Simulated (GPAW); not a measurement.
# In (P6_3/mmc) in GPAW: settings compared

Aim: see how the results for In move with the level of theory and the settings. Levels: PBEsol, PBEsol+D3, PBEsol+D3(BJ), PBEsol+D3(BJ)+ATM, PBEsol+D4. Tasks: relaxation of cell and atoms.

Everything below comes from runs of GPAW 26.7.0. Logs are shortened: lines on timing, memory, paths and dates and some standing lists are left out, and cuts for length are marked. The log counts tension as positive stress, the text compression.

## Step 1: The structure

It takes space group P6_3/mmc (No. 194, hexagonal). The conventional cell has a = 3.335 Å, b = 3.335 Å, c = 5.509 Å, α = 90.00°, β = 90.00°, γ = 120.00°. In (site symmetry -6m2) is surrounded by 12 In at 3.34 to 3.36 Å.

This isn't the form of In at room conditions, which is tetragonal.

## Step 2: Relaxation of cell and atoms, PBEsol

Input file run.py:

```python
from ase import Atoms
from ase.filters import FrechetCellFilter
from ase.io import write
from ase.optimize import BFGS
from gpaw import GPAW, PW, setup_paths

setup_paths.insert(0, '.')

atoms = Atoms(['In', 'In'],
              cell=[[3.335484782, 0.0, 0.0],
                    [-1.667742391, 2.8886145552, 0.0],
                    [0.0, 0.0, 5.50914292]],
              scaled_positions=[[0.6666666667, 0.3333333333, 0.75],
                                [0.3333333333, 0.6666666667, 0.25]],
              pbc=True)

calc = GPAW(mode=PW(600),
            xc='PBEsol',
            kpts={'size': (8, 8, 4), 'gamma': True},
            occupations={'name': 'fermi-dirac', 'width': 0.05},
            nbands=23,
            convergence={'density': 1e-05, 'forces': 0.0001},
            maxiter=150,
            txt='gpaw.txt')
atoms.calc = calc
opt = BFGS(FrechetCellFilter(atoms), trajectory='relax.traj', logfile='-')
done = opt.run(fmax=0.02, steps=60)
calc.write('gs.gpw')
write('result.traj', atoms)
print('Converged:', done)
print('Cell:', atoms.cell.cellpar().round(4))
print('Volume:', round(atoms.get_volume(), 4))
print(atoms.get_scaled_positions().round(5))
```

Potentials or basis: PAW data sets generated in the run's folder for this functional, pw.

Run with:

```console
$ gpaw-setup -f PBEsol In
$ OMP_NUM_THREADS=1 python run.py
```

gpaw.txt:

```text
__  _  _
 | _ |_)|_||  |
 |__||  | ||/\| - 26.7.0

Input parameters:
  mode=PW(ecut=600.0),
  convergence={'density': 1e-05, 'forces': 0.0001},
  kpts=MonkhorstPack(size=(8, 8, 4), gamma=True),
  maxiter=150,
  nbands=23,
  occupations=Occupations(name='fermi-dirac', width=0.05),
  xc=XC(name='PBEsol')

Diagonalizing LCAO Hamiltonian
Converting LCAO to pw mode

           In

        In

Atoms  # Å, Bohr magnetons
|   | symbol |         x |        y |        z |    initial magnetic moments |
|---|--------|-----------|----------|----------|-----------------------------|
| 0 |     In |  1.667742 | 0.962872 | 4.131857 | ( 0.0000,  0.0000,  0.0000) |
| 1 |     In | -0.000000 | 1.925743 | 1.377286 | ( 0.0000,  0.0000,  0.0000) |

Unit cell  # Å
| periodic |         x |        y |        z |  lengths |     angles |
|----------|-----------|----------|----------|----------|------------|
|      yes |  3.335485 | 0.000000 | 0.000000 | 3.335485 |  90.000000 |
|      yes | -1.667742 | 2.888615 | 0.000000 | 3.335485 |  90.000000 |
|      yes |  0.000000 | 0.000000 | 5.509143 | 5.509143 | 120.000000 |

Number of symmetries: 12
Symmetry operations  # r_c * U_cc + t_c -> r_c
|    | kind |            matrix            |
|----|------|------------------------------|
|  0 |  σ   |  1, 1, 0,  0,-1, 0,  0, 0, 1 |
|  1 |  S6  |  1, 1, 0, -1, 0, 0,  0, 0,-1 |
|  2 |  E   |  1, 0, 0,  0, 1, 0,  0, 0, 1 |
|  3 |  C2  |  1, 0, 0, -1,-1, 0,  0, 0,-1 |
|  4 |  C2  |  0, 1, 0,  1, 0, 0,  0, 0,-1 |
|  5 |  C3  |  0, 1, 0, -1,-1, 0,  0, 0, 1 |
|  6 |  S6  |  0,-1, 0,  1, 1, 0,  0, 0,-1 |
|  7 |  σ   |  0,-1, 0, -1, 0, 0,  0, 0, 1 |
|  8 |  σ   | -1, 0, 0,  1, 1, 0,  0, 0, 1 |
[... 169 lines left out ...]
No gap
No difference between direct/indirect transitions

Stress tensor  # eV/Ang^3
|         x |         y |        z |
|-----------|-----------|----------|
|  0.013185 | -0.000000 | 0.000000 |
| -0.000000 |  0.013185 | 0.000000 |
|  0.000000 |  0.000000 | 0.004384 |

Forces  # eV/Ang
|       x |        y |        z |
|---------|----------|----------|
| 0.00000 |  0.00000 |  0.00001 |  # In   0
| 0.00000 | -0.00000 | -0.00001 |  # In   1

Interpolating wave functions to new cell

           In
[... 198 lines left out ...]
No gap
No difference between direct/indirect transitions

Stress tensor  # eV/Ang^3
|         x |         y |        z |
|-----------|-----------|----------|
|  0.012292 | -0.000000 | 0.000000 |
| -0.000000 |  0.012292 | 0.000000 |
|  0.000000 |  0.000000 | 0.002390 |

Forces  # eV/Ang
|        x |        y |        z |
|----------|----------|----------|
| -0.00000 |  0.00000 | -0.00000 |  # In   0
|  0.00000 | -0.00000 |  0.00000 |  # In   1

Interpolating wave functions to new cell

           In
[... 199 lines left out ...]
No gap
No difference between direct/indirect transitions

Stress tensor  # eV/Ang^3
|         x |         y |         z |
|-----------|-----------|-----------|
| -0.002401 |  0.000000 |  0.000000 |
|  0.000000 | -0.002401 |  0.000000 |
|  0.000000 |  0.000000 | -0.015357 |

Forces  # eV/Ang
|       x |        y |        z |
|---------|----------|----------|
| 0.00000 | -0.00000 | -0.00001 |  # In   0
| 0.00000 |  0.00000 |  0.00001 |  # In   1

Interpolating wave functions to new cell

           In
[... 142 lines left out ...]
SCF iterations
|iter     | |      energy | eigst |  dens |force |
|---------|-|-------------|-------|-------|------|
|iter:   1| |   -6.324986 | -1.70 |       |      |
|iter:   2| |   -6.322900 | -4.14 | -2.15 |      |
|iter:   3| |   -6.313666c| -3.66 | -2.19 |      |
|iter:   4| |   -6.313763c| -4.59 | -2.87 |      |
|iter:   5| |   -6.313864c| -4.73 | -3.19 |      |
|iter:   6| |   -6.313863c| -6.79 | -4.25 |      |
|iter:   7| |   -6.313863c| -8.61c| -4.72 |      |
|iter:   8| |   -6.313863c| -9.22c| -5.48c|      |
|iter:   9| |   -6.313863c| -9.49c| -5.73c|-3.57 |
|iter:  10| |   -6.313863c|-10.00c| -6.22c|-4.62c|

Converged in 10 steps
Energy contributions relative to reference atoms: (reference = -319805.218446)

Energy contributions:
  Kinetic:          22.511210
  Coulomb:         -20.178595
  Zero:              0.317790
  External:          0.000000
  Xc:               -8.958964
  Entropy:          -0.010607
  Spinorbit:         0.000000
  ----------------------------
  Free energy:      -6.319167
  Extrapolated:     -6.313863
[... 28 lines left out ...]
No gap
No difference between direct/indirect transitions

Stress tensor  # eV/Ang^3
|         x |         y |         z |
|-----------|-----------|-----------|
|  0.002002 | -0.000000 |  0.000000 |
| -0.000000 |  0.002002 | -0.000000 |
|  0.000000 | -0.000000 | -0.011861 |

Forces  # eV/Ang
|        x |       y |        z |
|----------|---------|----------|
| -0.00000 | 0.00000 | -0.00000 |  # In   0
|  0.00000 | 0.00000 |  0.00000 |  # In   1

Interpolating wave functions to new cell

           In
[... 198 lines left out ...]
No gap
No difference between direct/indirect transitions

Stress tensor  # eV/Ang^3
|        x |        y |         z |
|----------|----------|-----------|
| 0.002745 | 0.000000 |  0.000000 |
| 0.000000 | 0.002745 |  0.000000 |
| 0.000000 | 0.000000 | -0.010000 |

Forces  # eV/Ang
|       x |       y |        z |
|---------|---------|----------|
| 0.00000 | 0.00000 |  0.00001 |  # In   0
| 0.00000 | 0.00000 | -0.00001 |  # In   1

Interpolating wave functions to new cell

           In
[... 199 lines left out ...]
No gap
No difference between direct/indirect transitions

Stress tensor  # eV/Ang^3
|         x |         y |         z |
|-----------|-----------|-----------|
|  0.006605 | -0.000000 |  0.000000 |
|  0.000000 |  0.006605 | -0.000000 |
| -0.000000 | -0.000000 | -0.011548 |

Forces  # eV/Ang
|        x |        y |        z |
|----------|----------|----------|
|  0.00000 | -0.00000 |  0.00001 |  # In   0
| -0.00000 |  0.00000 | -0.00001 |  # In   1

Interpolating wave functions to new cell

           In
[... 199 lines left out ...]
No gap
No difference between direct/indirect transitions

Stress tensor  # eV/Ang^3
|         x |         y |        z |
|-----------|-----------|----------|
| -0.014778 | -0.000000 | 0.000000 |
| -0.000000 | -0.014778 | 0.000000 |
|  0.000000 |  0.000000 | 0.018320 |

Forces  # eV/Ang
|        x |       y |        z |
|----------|---------|----------|
| -0.00000 | 0.00000 | -0.00007 |  # In   0
|  0.00000 | 0.00000 |  0.00007 |  # In   1

Interpolating wave functions to new cell

           In
[... 198 lines left out ...]
No gap
No difference between direct/indirect transitions

Stress tensor  # eV/Ang^3
|         x |         y |        z |
|-----------|-----------|----------|
| -0.000599 |  0.000000 | 0.000000 |
|  0.000000 | -0.000599 | 0.000000 |
|  0.000000 |  0.000000 | 0.002662 |

Forces  # eV/Ang
|        x |       y |        z |
|----------|---------|----------|
|  0.00000 | 0.00000 | -0.00001 |  # In   0
| -0.00000 | 0.00000 |  0.00001 |  # In   1

Interpolating wave functions to new cell

           In
[... 198 lines left out ...]
No gap
No difference between direct/indirect transitions

Stress tensor  # eV/Ang^3
|         x |         y |         z |
|-----------|-----------|-----------|
|  0.000816 | -0.000000 |  0.000000 |
| -0.000000 |  0.000816 |  0.000000 |
|  0.000000 |  0.000000 | -0.001474 |

Forces  # eV/Ang
|        x |       y |        z |
|----------|---------|----------|
| -0.00000 | 0.00000 |  0.00004 |  # In   0
|  0.00000 | 0.00000 | -0.00004 |  # In   1

Interpolating wave functions to new cell

           In
[... 197 lines left out ...]
No gap
No difference between direct/indirect transitions

Stress tensor  # eV/Ang^3
|        x |        y |         z |
|----------|----------|-----------|
| 0.000040 | 0.000000 |  0.000000 |
| 0.000000 | 0.000040 | -0.000000 |
| 0.000000 | 0.000000 |  0.000022 |

Forces  # eV/Ang
|        x |       y |        z |
|----------|---------|----------|
| -0.00000 | 0.00000 |  0.00004 |  # In   0
|  0.00000 | 0.00000 | -0.00004 |  # In   1

# Writing to gs.gpw (mode='')
```

Run time: 2.9 min. Hardware: 1 thread of Arm Neoverse V2, shared host; peak memory 0.3 GiB.

Results:

* Free energy: -6.3501 eV
* Relaxed volume: 25.82 Å³/atom
* Relaxed cell: a = 3.206 Å, b = 3.206 Å, c = 5.804 Å, α = 90.00°, β = 90.00°, γ = 120.00°
* Space group after relaxing (to 0.05 Å): P6_3/mmc (No. 194)
* Energy gained by relaxing: 26.4 meV/atom
* Ionic steps: 10
* Pressure after relaxing: 0.0 GPa
* Band gap on the k mesh: none (metal or under the smearing width)

The path:
```csv
step,energy change (eV),largest force (eV/Å),pressure (GPa),volume (Å³)
1,0.0000,0.0000,-1.64,53.08
2,-0.0034,0.0000,-1.44,52.77
3,-0.0204,0.0000,1.08,49.73
4,-0.0225,0.0000,0.42,50.40
5,-0.0246,0.0000,0.24,50.61
6,-0.0388,0.0000,-0.09,51.32
7,0.0095,0.0001,0.60,52.25
8,-0.0526,0.0000,-0.08,51.81
9,-0.0525,0.0000,-0.01,51.60
10,-0.0527,0.0000,-0.01,51.65
```

Final structure:
```xyz
2
Lattice="3.2056 0.0000 0.0000 -1.6028 2.7761 0.0000 0.0000 0.0000 5.8035" Properties=species:S:1:pos:R:3 pbc="T T T"
In    1.6028    0.9254    4.3526
In    0.0000    1.8507    1.4509
```

Caveat: the real-space grid changes only in steps as the cell moves.

## Step 3: Relaxation of cell and atoms, PBEsol+D3

run.py, as its differences from that of step 2:

```diff
@@ -1,2 +1,3 @@
 from ase import Atoms
+from ase.calculators.mixing import SumCalculator
 from ase.filters import FrechetCellFilter
@@ -4,2 +5,3 @@
 from ase.optimize import BFGS
+from dftd3.ase import DFTD3
 from gpaw import GPAW, PW, setup_paths
@@ -24,3 +26,3 @@
             txt='gpaw.txt')
-atoms.calc = calc
+atoms.calc = SumCalculator([calc, DFTD3(method='pbesol', damping='d3zero')])
 opt = BFGS(FrechetCellFilter(atoms), trajectory='relax.traj', logfile='-')
```

Potentials or basis: PAW data sets generated in the run's folder for this functional, pw.

Run with:

```console
$ gpaw-setup -f PBEsol In
$ OMP_NUM_THREADS=1 python run.py
```

gpaw.txt:

```text
__  _  _
 | _ |_)|_||  |
 |__||  | ||/\| - 26.7.0

Input parameters:
  mode=PW(ecut=600.0),
  convergence={'density': 1e-05, 'forces': 0.0001},
  kpts=MonkhorstPack(size=(8, 8, 4), gamma=True),
  maxiter=150,
  nbands=23,
  occupations=Occupations(name='fermi-dirac', width=0.05),
  xc=XC(name='PBEsol')

Diagonalizing LCAO Hamiltonian
Converting LCAO to pw mode

           In

        In

Atoms  # Å, Bohr magnetons
|   | symbol |         x |        y |        z |    initial magnetic moments |
|---|--------|-----------|----------|----------|-----------------------------|
| 0 |     In |  1.667742 | 0.962872 | 4.131857 | ( 0.0000,  0.0000,  0.0000) |
| 1 |     In | -0.000000 | 1.925743 | 1.377286 | ( 0.0000,  0.0000,  0.0000) |

Unit cell  # Å
| periodic |         x |        y |        z |  lengths |     angles |
|----------|-----------|----------|----------|----------|------------|
|      yes |  3.335485 | 0.000000 | 0.000000 | 3.335485 |  90.000000 |
|      yes | -1.667742 | 2.888615 | 0.000000 | 3.335485 |  90.000000 |
|      yes |  0.000000 | 0.000000 | 5.509143 | 5.509143 | 120.000000 |

Number of symmetries: 12
Symmetry operations  # r_c * U_cc + t_c -> r_c
|    | kind |            matrix            |
|----|------|------------------------------|
|  0 |  σ   |  1, 1, 0,  0,-1, 0,  0, 0, 1 |
|  1 |  S6  |  1, 1, 0, -1, 0, 0,  0, 0,-1 |
|  2 |  E   |  1, 0, 0,  0, 1, 0,  0, 0, 1 |
|  3 |  C2  |  1, 0, 0, -1,-1, 0,  0, 0,-1 |
|  4 |  C2  |  0, 1, 0,  1, 0, 0,  0, 0,-1 |
|  5 |  C3  |  0, 1, 0, -1,-1, 0,  0, 0, 1 |
|  6 |  S6  |  0,-1, 0,  1, 1, 0,  0, 0,-1 |
|  7 |  σ   |  0,-1, 0, -1, 0, 0,  0, 0, 1 |
|  8 |  σ   | -1, 0, 0,  1, 1, 0,  0, 0, 1 |
|  9 |  i   | -1, 0, 0,  0,-1, 0,  0, 0,-1 |
| 10 |  C3  | -1,-1, 0,  1, 0, 0,  0, 0, 1 |
| 11 |  C2  | -1,-1, 0,  0, 1, 0,  0, 0,-1 |
[... 161 lines left out ...]
|         19 |        18.064 |     0.000 |
|         20 |        20.449 |     0.000 |
|        ... |               |           |
|         22 |        20.960 |     0.000 |

No gap
No difference between direct/indirect transitions

Stress tensor  # eV/Ang^3
|         x |         y |        z |
|-----------|-----------|----------|
|  0.013185 | -0.000000 | 0.000000 |
| -0.000000 |  0.013185 | 0.000000 |
|  0.000000 |  0.000000 | 0.004384 |

Forces  # eV/Ang
|       x |        y |        z |
|---------|----------|----------|
| 0.00000 |  0.00000 |  0.00001 |  # In   0
| 0.00000 | -0.00000 | -0.00001 |  # In   1

Interpolating wave functions to new cell

           In

        In

Atoms  # Å, Bohr magnetons
|   | symbol |         x |        y |        z |    initial magnetic moments |
|---|--------|-----------|----------|----------|-----------------------------|
| 0 |     In |  1.661367 | 0.959191 | 4.123206 | ( 0.0000,  0.0000,  0.0000) |
| 1 |     In | -0.000000 | 1.918382 | 1.374402 | ( 0.0000,  0.0000,  0.0000) |
[... 134 lines left out ...]
SCF iterations
|iter     | |      energy | eigst |  dens |force |
|---------|-|-------------|-------|-------|------|
|iter:   1| |   -6.302560 | -2.05 |       |      |
|iter:   2| |   -6.301415 | -4.42 | -2.28 |      |
|iter:   3| |   -6.296407c| -3.90 | -2.32 |      |
|iter:   4| |   -6.296468c| -4.84 | -3.00 |      |
|iter:   5| |   -6.296531c| -5.01 | -3.33 |      |
|iter:   6| |   -6.296530c| -7.30 | -4.36 |      |
|iter:   7| |   -6.296529c| -7.48c| -4.85 |      |
|iter:   8| |   -6.296529c| -8.86c| -5.58c|      |
|iter:   9| |   -6.296529c| -9.32c| -5.81c|-3.60 |
|iter:  10| |   -6.296529c|-10.10c| -6.38c|-4.38c|

Converged in 10 steps
Energy contributions relative to reference atoms: (reference = -319805.218446)

Energy contributions:
  Kinetic:          20.649443
  Coulomb:         -18.877127
  Zero:              0.315705
  External:          0.000000
  Xc:               -8.376695
  Entropy:          -0.015712
  Spinorbit:         0.000000
  ----------------------------
  Free energy:      -6.304386
  Extrapolated:     -6.296529
[... 1774 lines left out ...]
Forces  # eV/Ang
|        x |        y |        z |
|----------|----------|----------|
| -0.00000 |  0.00000 |  0.00004 |  # In   0
|  0.00000 | -0.00000 | -0.00004 |  # In   1

# Writing to gs.gpw (mode='')
```

It took 2.9 min on 1 thread of Arm Neoverse V2, shared host; peak memory 0.33 GiB.

What came out:

- Free energy: -6.6708 eV
- Relaxed volume: 25.10 Å³/atom
- Relaxed cell: a = 3.178 Å, b = 3.178 Å, c = 5.739 Å, α = 90.00°, β = 90.00°, γ = 120.00°
- Space group after relaxing (to 0.05 Å): P6_3/mmc (No. 194)
- Energy gained by relaxing: 35.5 meV/atom
- Ionic steps: 10
- Pressure after relaxing: 0.0 GPa
- Band gap on the k mesh: none (metal or under the smearing width)
- Dispersion energy per atom: -0.163 eV

The path:
| step | energy change (eV) | largest force (eV/Å) | pressure (GPa) | volume (Å³) |
| --- | --- | --- | --- | --- |
| 1 | 0.0000 | 0.0000 | -2.75 | 53.08 |
| 2 | -0.0088 | 0.0000 | -2.43 | 52.56 |
| 3 | -0.0410 | 0.0000 | 1.12 | 48.44 |
| 4 | -0.0440 | 0.0000 | 0.25 | 49.24 |
| 5 | -0.0461 | 0.0000 | 0.10 | 49.39 |
| 6 | -0.0570 | 0.0000 | -0.03 | 49.74 |
| 7 | 0.0184 | 0.0000 | 0.87 | 50.77 |
| 8 | -0.0704 | 0.0001 | 0.04 | 50.28 |
| 9 | -0.0702 | 0.0000 | -0.03 | 50.10 |
| 10 | -0.0710 | 0.0000 | 0.00 | 50.20 |

Final structure:
```
In
1.0
     3.17827    0.00000    0.00000
    -1.58913    2.75246    0.00000
     0.00000    0.00000    5.73896
In
2
Direct
  0.66667 0.33333 0.75000
  0.33333 0.66667 0.25000
```

Levels at points of the mesh, in eV from the Fermi level:
```csv
k point,band 9,band 10,band 11,band 12,band 13,band 14,band 15,band 16,band 17,band 18
"(0.00, 0.00, 0.00)",-14.22,-14.22,-9.91,-5.47,-3.96,8.39,9.95,9.95,11.62,11.62
"(0.00, 0.00, 0.50)",-14.28,-14.28,-8.66,-8.66,1.64,1.64,10.85,10.85,10.85,10.85
"(0.50, 0.50, 0.00)",-14.12,-14.10,-4.55,-4.11,-0.37,-0.28,0.85,2.81,4.99,8.64
"(0.50, 0.50, 0.50)",-14.11,-14.11,-3.39,-3.39,-2.84,-2.84,5.43,5.43,6.35,6.35
```

Caveat: the real-space grid changes only in steps as the cell moves; pairwise dispersion overbinds metals, which lowers pressure and volume.

## Step 4: Relaxation of cell and atoms, PBEsol+D3(BJ)

run.py, as its differences from that of step 3:

```diff
@@ -26,3 +26,3 @@
             txt='gpaw.txt')
-atoms.calc = SumCalculator([calc, DFTD3(method='pbesol', damping='d3zero')])
+atoms.calc = SumCalculator([calc, DFTD3(method='pbesol', damping='d3bj')])
 opt = BFGS(FrechetCellFilter(atoms), trajectory='relax.traj', logfile='-')
```

Run with:

```console
$ gpaw-setup -f PBEsol In
$ OMP_NUM_THREADS=1 python run.py
```

Wall time 2.8 min (1 thread of Arm Neoverse V2, shared host); peak memory 0.32 GiB.

The run converged. Its results:

| Quantity | Value |
| --- | --- |
| Free energy | -7.0961 eV |
| Relaxed volume | 24.44 Å³/atom |
| Relaxed cell | a = 3.158 Å, b = 3.158 Å, c = 5.660 Å, α = 90.00°, β = 90.00°, γ = 120.00° |
| Space group after relaxing (to 0.05 Å) | P6_3/mmc (No. 194) |
| Energy gained by relaxing | 46.4 meV/atom |
| Ionic steps | 10 |
| Pressure after relaxing | 0.0 GPa |
| Band gap on the k mesh | none (metal or under the smearing width) |
| Dispersion energy per atom | -0.384 eV |

The path:
```csv
step,energy change (eV),largest force (eV/Å),pressure (GPa),volume (Å³)
1,0.0000,0.0000,-3.85,53.08
2,-0.0167,0.0000,-3.42,52.36
3,-0.0676,0.0000,1.46,47.13
4,-0.0726,0.0000,0.06,48.28
5,-0.0744,0.0000,0.08,48.26
6,-0.0842,0.0000,0.15,48.31
7,0.0265,0.0000,1.71,48.91
8,-0.0926,0.0000,0.07,48.85
9,-0.0928,0.0000,0.00,48.85
10,-0.0928,0.0000,0.00,48.88
```

Final structure:
```
In
1.0
     3.15788    0.00000    0.00000
    -1.57894    2.73480    0.00000
     0.00000    0.00000    5.65986
In
2
Cartesian
  1.5789 0.9116 4.2449
  0.0000 1.8232 1.4150
```

Levels at points of the mesh, in eV from the Fermi level:
| k point | band 9 | band 10 | band 11 | band 12 | band 13 | band 14 | band 15 | band 16 | band 17 | band 18 |
| --- | --- | --- | --- | --- | --- | --- | --- | --- | --- | --- |
| (0.00, 0.00, 0.00) | -14.22 | -14.22 | -10.10 | -5.42 | -4.06 | 8.74 | 10.07 | 10.07 | 11.70 | 11.80 |
| (0.00, 0.00, 0.50) | -14.29 | -14.29 | -8.80 | -8.80 | 1.79 | 1.79 | 11.01 | 11.01 | 11.01 | 11.01 |
| (0.50, 0.50, 0.00) | -14.12 | -14.11 | -4.63 | -4.22 | -0.32 | -0.15 | 0.83 | 2.85 | 5.00 | 8.72 |
| (0.50, 0.50, 0.50) | -14.11 | -14.11 | -3.43 | -3.43 | -2.89 | -2.89 | 5.61 | 5.61 | 6.42 | 6.42 |

Caveat: the real-space grid changes only in steps as the cell moves; pairwise dispersion overbinds metals, which lowers pressure and volume.

[end of part 1 of 2]
